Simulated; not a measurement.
# AlAs (F-43m): relaxation of cell and atoms with BLYP+D4

Aim: the relaxation of cell and atoms of AlAs with BLYP+D4.

All numbers are computed with an electronic-structure code; they aren't measurements. Logs are shortened: lines on timing, memory, paths and dates and some standing lists are left out, and cuts for length are marked.

## 1. The structure

It takes space group F-43m (No. 216, cubic). The conventional cell has a = 5.661 Å, b = 5.661 Å, c = 5.661 Å, α = 90.00°, β = 90.00°, γ = 90.00°. As (site symmetry -43m) has 4 Al at 2.45 Å as nearest neighbours. Al (site symmetry -43m) is surrounded by 4 As at 2.45 Å.

## 2. Relaxation of cell and atoms, BLYP+D4

input.yaml reads:

```yaml
crystal:
  lattice:
    - [0.0, 2.8304, 2.8304]
    - [2.8304, 0.0, 2.8304]
    - [2.8304, 2.8304, 0.0]
  atoms:
    - { symbol: As, position: [0.75, 0.75, 0.75] }
    - { symbol: Al, position: [0.0, 0.0, 0.0] }
kpoints:
  mp_grid: { grid: [8, 8, 8] }
scf:
  occupations: { method: fermi_dirac, width: 0.05 }
hamiltonian:
  xc: blyp
  dispersion: d4
  pseudopotentials: { kind: all_electron, lapw: { basis_error: 0.001 } }
output:
  forces: true
  stress: true
relax:
  f_tol: 0.02
  max_steps: 60
  cell: {}
```

Potentials or basis: all-electron LAPW, scalar-relativistic.

On the command line:

```bash
dft run input.yaml --threads 1 --pin off --max-ram 3072MiB --backend cpu --events-out ev --progress --plain --runs-dir out
```

What it wrote:

```text
Warning: RAYON_NUM_THREADS=1 ignored (pool sized by the plan → 1); use --threads N
The last accepted step is kept in <dir> (removed where the run ends without a failure and the disk answers)
LAPW: plane waves up to 8.572 Å⁻¹, error target 1.0e-3 eV per atom; small_component_spin mean_spin; Al in spheres of 1.106 Å, 11 of its electrons in bands, Dirac shells []; As in spheres of 1.272 Å, 23 of its electrons in bands, Dirac shells [] (how accurate: hamiltonian.pseudopotentials.lapw.basis_error, Limitations)
Engine: dft, x86_64-unknown-linux-gnu
Pseudopotentials: kind: all_electron
Pseudopotential: As, LAPW, valence charge 23, lapw/all_electron/scalar/gaussian/As, Koelling and Harmon's equation, gaussian nucleus
Pseudopotential: Al, LAPW, valence charge 11, lapw/all_electron/scalar/gaussian/Al, Koelling and Harmon's equation, gaussian nucleus
Functional definition: BLYP
  parameter beta = 0.0042
  parameter a = 0.04918
  parameter b = 0.132
  parameter c = 0.2533
  parameter d = 0.349
  exchange = b88_x(beta = beta)
  correlation = lyp_c(a = a, b = b, c = c, d = d)
Crystal: 2 atoms, lattice volume = 45.350 Å³
Basis set: ecut = 279.9723556074828 eV, 531 PW (Γ), exchange–correlation at level 2
Bands: 21, of which v1, the nominal top of the filled ones, is band 17 counted from 1 (16 counted from 0)
Symmetry: 24 space group operations
Space group: F-43m (ITA 216), of the structure as read, at distance tolerance 3.6e-5 Å
k-points: 29 of 512 (time reversal used)
Non-local potential: As, projectors of the file, none
Non-local potential: Al, projectors of the file, none
Initial density: superposition of atomic densities (chi_scale 0.1, normalization cell, long waves kept (reshape's long-wave potential 0.00 eV rms))
Initial wavefunctions: plane waves of lowest kinetic energy (no species holds an atomic orbital)
Functional: x = b88, c = lyp
iter 1 solved again at ethr=3.47e-3 eV; its pass at ethr=1.00e-1 eV (dr2=1.18e0 eV) is discarded
SCF iter   1: F=—  HF=-68148.001824 eV  |F-HF|=—  |Δ(HF+E_count)|=         —  Δρ=4.03e-2  dr2=1.18e0  ethr=3.47e-3  ⟨swp⟩=2.0  Hψ=3972  notcnv=0
preconditioner: auto → none  [insulator: Δε(μ)=2.269 eV  Ē_g=10.297 eV  σ=0.050 eV  W_gap=1.00  n_scr=14 (ndim 8)  ℏωp=15.6 eV  f_vac=0.005  D(μ)=0.00/eV (n_scr^D=0)  ε∞_Penn≈3.3]
iter 2 solved again at ethr=2.68e-4 eV; its pass at ethr=3.47e-3 eV (dr2=9.12e-2 eV) is discarded
SCF iter   2: F=—  HF=-68147.739699 eV  |F-HF|=—  |Δ(HF+E_count)|=   2.62e-1  Δρ=1.45e-2  dr2=9.13e-2  ethr=2.68e-4  ⟨swp⟩=2.0  Hψ=3064  notcnv=0
SCF iter   3: F=—  HF=-68147.736679 eV  |F-HF|=—  |Δ(HF+E_count)|=         —  Δρ=5.51e-3  dr2=1.47e-2  ethr=2.68e-4  ⟨swp⟩=2.0  Hψ=1772  notcnv=0
the basis was enlarged: its passes take 135.4 KiB over the memory plan, 1 of 1 planned eigensolver slots
SCF iter   4: F=—  HF=-68147.736706 eV  |F-HF|=—  |Δ(HF+E_count)|=   2.74e-5  Δρ=1.06e-3  dr2=2.75e-4  ethr=4.34e-5  ⟨swp⟩=2.0  Hψ=1754  notcnv=0
SCF iter   5: F=—  HF=-68147.736647 eV  |F-HF|=—  |Δ(HF+E_count)|=   5.97e-5  Δρ=2.74e-4  dr2=2.42e-5  ethr=8.08e-7  ⟨swp⟩=3.0  Hψ=1720  notcnv=0
SCF iter   6: F=—  HF=-68147.736675 eV  |F-HF|=—  |Δ(HF+E_count)|=   2.83e-5  Δρ=3.92e-5  dr2=3.66e-7  ethr=7.11e-8  ⟨swp⟩=3.0  Hψ=1772  notcnv=0
SCF iter   7: F=-68147.736676 eV  HF=-68147.736676 eV  |F-HF|=4.25e-8  |Δ(HF+E_count)|=   8.96e-7  Δρ=7.84e-6  dr2=1.53e-8  ethr=1.08e-9  ⟨swp⟩=3.0  Hψ=1772  notcnv=0
SCF 1 converged in 7 iterations: F = -68147.736676 eV  dr2 = 1.53e-8
relax step   1: F+E_penalty+E_count = -68147.73667589 eV  Δ(F+E_penalty+E_count) = +0.000e0 eV  max|allowed force component| = 2.226e-17 eV/Å  Δτ_max = 0.0000 Å  P = -0.021 GPa  Ω = 45.350 Å³  (7 SCF iters, accepted)
Initial density: handed on by an earlier stage of this run
Initial wavefunctions: those handed on with the density
iter 1 solved again at ethr=4.52e-11 eV; its pass at ethr=1.00e-1 eV (dr2=1.54e-8 eV) is discarded
SCF iter   1: F=—  HF=-68147.736676 eV  |F-HF|=—  |Δ(HF+E_count)|=         —  Δρ=7.84e-6  dr2=1.54e-8  ethr=4.52e-11  ⟨swp⟩=7.8  Hψ=3210  notcnv=0
preconditioner: auto → none  [insulator: Δε(μ)=1.701 eV  Ē_g=10.009 eV  σ=0.050 eV  W_gap=1.00  n_scr=14 (ndim 8)  ℏωp=15.6 eV  f_vac=0.128  D(μ)=0.00/eV (n_scr^D=0)  ε∞_Penn≈3.4]
SCF iter   2: F=-68147.736676 eV  HF=-68147.736676 eV  |F-HF|=1.46e-8  |Δ(HF+E_count)|=   5.21e-8  Δρ=4.15e-6  dr2=3.65e-9  ethr=4.52e-11  ⟨swp⟩=3.0  Hψ=1760  notcnv=0
SCF 2 converged in 2 iterations: F = -68147.736676 eV  dr2 = 3.65e-9
relax step   2: F+E_penalty+E_count = -68147.73667590 eV  Δ(F+E_penalty+E_count) = -7.800e-9 eV  max|allowed force component| = 2.342e-17 eV/Å  Δτ_max = 0.0000 Å  P = -0.021 GPa  Ω = 45.350 Å³  stress off target by 2.11e-2 GPa  SCF on the basis re-selected at this cell (its energy is not comparable with the rows above)  (2 SCF iters)
basis re-selected at this cell: Δ(F+E_penalty+E_count) = -7.800e-9 eV, ΔP = -0.000 GPa vs the last step (what re-selecting the basis moved, after the strain that the cell walked since its last selection, with what the two solves' SCF thresholds leave and, on support functions, any second-order correction that the steps lacked; it is no measure of the basis error at this ecutwfc). This SCF's stress stands 2.11e-2 GPa from its target on what of the cell is left free (relax.cell.stress_tol is 5.00e-2 GPa) and its largest allowed force component is 2.34e-17 eV/Å (relax.f_tol is 2.00e-2 eV/Å): within both
SCF converged after 2 iterations
Free energy (F): -68147.736676 eV
Harris-Foulkes:  -68147.736676 eV  (|F-HF|=1.46e-8)
Internal energy: -68147.736676 eV  (E = F + TS)
E sigma→0 (E₀):  -68147.736676 eV
Fermi energy:    8.612992 eV
--- Per-component energies (eV) ---
  E_band       = -1840.337637
  E_kinetic    = 69542.431475
  E_xc         = -2804.357462
  E_electrostatic = -134884.531441  (all electrons and nuclei)
  E_disp       = -1.279247  (pairwise vdW)
  E_smearing   = -0.000000  (= −TS)
  E_closure    = 0.000000  (closes the sum)
  E_atoms      = -68138.424249  (free atoms, spherical and without spin; not in F)
  Σ components = -68147.736676   (vs F -68147.736676, Δ=0.00e0)
  Basis errors (estimates in eV, not in F): energy 4.6e-4 per atom: plane waves 4.3e-4 (2.6e-4 summed), levels above the bands 1.3e-33, relativity 1.3e-7, radial functions 3.6e-5, core shells 4.1e-11; eigenvalues (radial functions only) 4.4e-7; not estimated: angular momenta, meshes, grids; target (lapw.basis_error) 1.0e-3; muffin-tin radii Al 1.106 Å, As 1.272 Å
--- Forces (eV/Å), atoms counted from 1 ---
  atom   1  As     0.00000000    -0.00000000    -0.00000000
  atom   2  Al    -0.00000000     0.00000000    -0.00000000
  max |Σ_I F_I| component: 2.72e-17 eV/Å
--- Stress (GPa, compression-positive) ---
       -0.021145       0.000000       0.000000
        0.000000      -0.021145       0.000000
        0.000000       0.000000      -0.021145
  P = ⅓ Tr σ = -0.0211 GPa (-0.211 kbar)
--- Relaxed structure (1 steps of the walk, 1 accepted, 1 SCFs on fresh bases) ---
  F+E_penalty+E_count = -68147.73667590 eV   max|allowed force component| = 2.342e-17 eV/Å   (the final SCF, on the basis selected at the relaxed cell)
  cell:  # Å, volume = 45.3496 Å³
    - [0.0, 2.8304, 2.8304]
    - [2.8304, 0.0, 2.8304]
    - [2.8304, 2.8304, 0.0]
  atoms:
    - { symbol: As, position: [0.75, 0.75, 0.75] }
    - { symbol: Al, position: [0.0, 0.0, 0.0] }
```

Run time: 13 s. Hardware: 1 thread of Intel Xeon Platinum 8259CL at 2.50GHz (Skylake/Cascade Lake), shared host; peak memory 0.45 GiB.

What came out:

- Free energy: -68147.7367 eV
- Energy gained by relaxing: 0.0 meV/atom
- Ionic steps: 2
- Pressure after relaxing: 0.0 GPa
- Band gap on the k mesh: 1.70 eV

Final structure:
```xyz
2
Lattice="0.0000 2.8304 2.8304 2.8304 0.0000 2.8304 2.8304 2.8304 0.0000" Properties=species:S:1:pos:R:3 pbc="T T T"
As    4.2456    4.2456    4.2456
Al    0.0000    0.0000    0.0000
```
